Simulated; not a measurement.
SCF questions for FeSe₂

We look at FeSe₂: an experimental structure (space group Pnnm), with 6 atoms per cell. Source: COD entry 9012125, which need not be the ambient phase.

```
CELL_PARAMETERS angstrom
4.80400 0.00000 0.00000
0.00000 5.78400 0.00000
0.00000 0.00000 3.58600
ATOMIC_POSITIONS crystal
Fe 0.00000 0.00000 0.00000
Fe 0.50000 0.50000 0.50000
Se 0.21340 0.36900 0.00000
Se 0.78660 0.63100 0.00000
Se 0.71340 0.13100 0.50000
Se 0.28660 0.86900 0.50000
```

Site labels below count the atoms in this order, from 1.

Computed with DFT, PBE, PAW, plane waves, scalar-relativistic.

- Plane-wave cutoff: 420 eV
- k-point mesh: 5×4×6 (Γ-centred)
- Occupations: Fermi–Dirac smearing, 0.02 eV
- Spin: collinear, starting moments Fe1 4.00, Fe2 4.00 μB

The starting density is a sum of atomic densities. β is the mixing step of the charge; the magnetisation has a step of its own, which the program sets unless it is named.

Gaps of semilocal functionals run low against measured ones. Only one magnetic start was run, with no search, so the state need not be the lowest.

Default run: converged in 20 iterations, non-magnetic, a gap of 0.32 eV on the k-mesh. The search for lower states is off, and runs that name a mixer don't switch to direct minimisation.

Question: Outcome with Broyden, β 0.3, preconditioner local Kerker (limit 70 iterations)?

Answer: Converged in 26 iterations: the same free energy.

Question: Change to cutoff 120 eV (limit 70 iterations). Does it converge, and to what?

Answer: Converged in 20 iterations: free energy shifted by +108317 meV/atom, so these numbers say nothing of the material, forces change by up to 6.258 eV/Å, pressure -16.2 GPa against 0.2.

Question: Outcome with Methfessel–Paxton smearing, width 0.15 eV (limit 70 iterations)?

Answer: Converged in 19 iterations: free energy shifted by +0.1 meV/atom, zero-width estimate unchanged, forces change by up to 0.001 eV/Å.

Question: Change to cutoff 600 eV. Does it converge, and to what?

Answer: Converged in 19 iterations: free energy shifted by -1.5 meV/atom.

Question: Rank these settings by the iterations they needed, fewest first.
A. Broyden, β 0.5, history 8, no preconditioner
B. Broyden, β 0.5, preconditioner LDOS
C. Broyden, β 0.3, preconditioner local Kerker
D. MSR1 mixing, preconditioner LDOS

Answer: D (16), B (20), A (25), C (26).

The run was started with:
```sh
dft run input.yaml --threads 2 --pin off --max-ram 5120MiB --backend cpu --events-out ev --progress --plain --runs-dir out
```

Machine: 2 threads of Arm Neoverse V2, on a shared host.

Question: Estimate the wall time and peak memory of the default run on this machine.

Answer: 24 s, 0.6 GiB (20 iterations, 36 k-points after symmetry).
